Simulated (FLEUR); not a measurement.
Here is a FLEUR MaX-R8.1 (later development tree) calculation.

The input inp.xml:

```xml
<?xml version="1.0" encoding="UTF-8" standalone="no"?>
<fleurInput fleurInputVersion="0.39">
   <comment>
      TiSi                                                                                                
   </comment>
   <calculationSetup>
      <cutoffs Kmax="4.6" Gmax="14.3" GmaxXC="14.3" numbands="0"/>
      <scfLoop itmax="100" minDistance="0.0002" maxIterBroyd="50" imix="Anderson" alpha="0.05" precondParam="0.0" spinf="2.0" sdNocoIR="T"/>
      <coreElectrons ctail="T" frcor="F" kcrel="0" coretail_lmax="0"/>
      <xcFunctional name="PBEs" relativisticCorrections="F"/>
      <magnetism jspins="1"/>
      <soc l_soc="F" theta="0.0" phi="0.0" spav="F"/>
      <expertModes spex="0" secvar="F"/>
      <geometryOptimization l_f="F" forcealpha="1.0" forcemix="BFGS" epsdisp="0.00001" epsforce="0.00001"/>
      <ldaU l_linMix="F" mixParam="0.05" spinf="1.0"/>
   </calculationSetup>
   <cell>
      <bzIntegration valenceElectrons="24.0" mode="hist" fermiSmearingEnergy="0.00183747">
         <kPointListSelection listName="default-1"/>
         <!-- k-points included here -->
         <xi:include xmlns:xi="http://www.w3.org/2001/XInclude" href="kpts.xml"> </xi:include>
      </bzIntegration>
      <!-- symmetry operations included here -->
      <xi:include xmlns:xi="http://www.w3.org/2001/XInclude" href="sym.xml"> </xi:include>
      <bulkLattice scale="1.0">
         <bravaisMatrix>
            <row-1>    7.1789731713230447     0.0000000000000000     0.0000000000000000</row-1>
            <row-2>    0.0000000000000000     3.4141625201364461     4.0430331387853320</row-2>
            <row-3>    0.0000000000000000    -3.4141625201364461     4.0430331387853320</row-3>
         </bravaisMatrix>
      </bulkLattice>
   </cell>
   <atomSpecies>
      <species name="Titanium (Ti)" element="Ti" atomicNumber="22">
         <mtSphere radius="2.41" gridPoints="807" logIncrement="0.015"/>
         <atomicCutoffs lmax="10" lnonsphr="10"/>
         <electronConfig flipSpins="F">
            <coreConfig>(1s1/2) (2s1/2) (2p1/2) (2p3/2)</coreConfig>
            <valenceConfig>(3s1/2) (3p1/2) (3p3/2) (4s1/2) (3d3/2) (3d5/2)</valenceConfig>
            <stateOccupation state="(3d3/2)" spinUp="0.400000" spinDown="0.400000"/>
            <stateOccupation state="(3d5/2)" spinUp="0.600000" spinDown="0.600000"/>
         </electronConfig>
         <energyParameters s="4" p="4" d="3" f="4"/>
         <ldaU l="2" U="0.0" J="0.0" l_amf="F"/>
         <lo type="SCLO" l="0" n="3" eDeriv="0"/>
         <lo type="SCLO" l="1" n="3" eDeriv="0"/>
         <lo type="SCLO" l="1" n="3" eDeriv="1"/>
         <lo type="SCLO" l="3" n="4" eDeriv="2"/>
      </species>
      <species name="Silicon (Si)" element="Si" atomicNumber="14">
         <mtSphere radius="2.13" gridPoints="711" logIncrement="0.016"/>
         <atomicCutoffs lmax="9" lnonsphr="9"/>
         <electronConfig flipSpins="F">
            <coreConfig>(1s1/2)</coreConfig>
            <valenceConfig>(2s1/2) (2p1/2) (2p3/2) (3s1/2) (3p1/2) (3p3/2)</valenceConfig>
            <stateOccupation state="(3p1/2)" spinUp="0.333333" spinDown="0.333333"/>
            <stateOccupation state="(3p3/2)" spinUp="0.666667" spinDown="0.666667"/>
         </electronConfig>
         <energyParameters s="3" p="3" d="3" f="4"/>
         <lo type="SCLO" l="0" n="2" eDeriv="0"/>
         <lo type="SCLO" l="1" n="2" eDeriv="0"/>
         <lo type="SCLO" l="2" n="3" eDeriv="2"/>
         <lo type="SCLO" l="3" n="4" eDeriv="2"/>
      </species>
   </atomSpecies>
   <atomGroups>
      <atomGroup species="Titanium (Ti)">
         <relPos label="                   1">.0000000000 .0448360000 .0448360000</relPos>
         <force calculate="T" relaxXYZ="TTT"/>
      </atomGroup>
      <atomGroup species="Silicon (Si)">
         <relPos label="                   2">1.000/2.000 -.4433360000 -.4433360000</relPos>
         <force calculate="T" relaxXYZ="TTT"/>
      </atomGroup>
   </atomGroups>
   <output dos="F" band="F" slice="F">
      <checks vchk="F" cdinf="F"/>
      <bandDOS minEnergy="-.5*Htr" maxEnergy="0.5*Htr" sigma="0.015" storeEVData="T"/>
      <vacuumDOS vacdos="F" integ="F" star="F" nstars="0" locx1="0.0" locy1="0.0" locx2="0.0" locy2="0.0" nstm="0" tworkf="0.0"/>
      <unfoldingBand unfoldBand="F" supercellX="1" supercellY="1" supercellZ="1"/>
      <plotting iplot="0" polar="F">
         <plot TwoD="T" vec1="  1.0  0.0  0.0" vec2="  0.0  1.0  0.0" vec3="  0.0  0.0  1.0" zero="  0.0  0.0  0.0" file="plot"/>
      </plotting>
      <chargeDensitySlicing numkpt="0" minEigenval="0.0" maxEigenval="0.0" nnne="0" pallst="F"/>
      <specialOutput eonly="F"/>
      <moessbauerParams electricFieldGradient="T" isomerShift="T" coreHyperfine="T" valenceHyperfine="T"/>
      <magneticCircularDichroism mcd="F" energyLo="-10.0" energyUp="0.0"/>
   </output>
  <!-- We include the file relax.xml here to enable relaxations (see documentation) -->
  <xi:include xmlns:xi="http://www.w3.org/2001/XInclude" href="relax.xml"> <xi:fallback/> </xi:include>
</fleurInput>
```

crystal.txt

```
TiSi
&input cartesian=F /
3.7989490000  0.0000000000  0.0000000000
0.0000000000  1.8066970000  2.1394810000
0.0000000000  -1.8066970000  2.1394810000
1.8897261246
1.0 1.0 1.0

2
22 0.0000000000  0.0448360000  0.0448360000
14 0.5000000000  0.5566640000  0.5566640000

&kpt div1=6 div2=8 div3=8 gamma=T /
```

Potentials or basis: all-electron, FLAPW.

Command:

```console
$ inpgen -f crystal.txt -profile fastHighL
$ # inp.xml edited to the form shown
$ fleur_MPI
```

(1) Predict the band gap on the k mesh.

## Answers

(1) none (metal or under the smearing width).

Caveat: U without spin polarisation on a metal has little footing; the U is typed as a test and isn't derived for this compound.

Cost: the PBEsol+U single point behind this (2 atoms in its input) needed 3.4 min (wall time) on one thread of Arm Neoverse N1. Launch command: `inpgen -f crystal.txt -profile fastHighL; fleur_MPI`. The host was shared with other jobs.
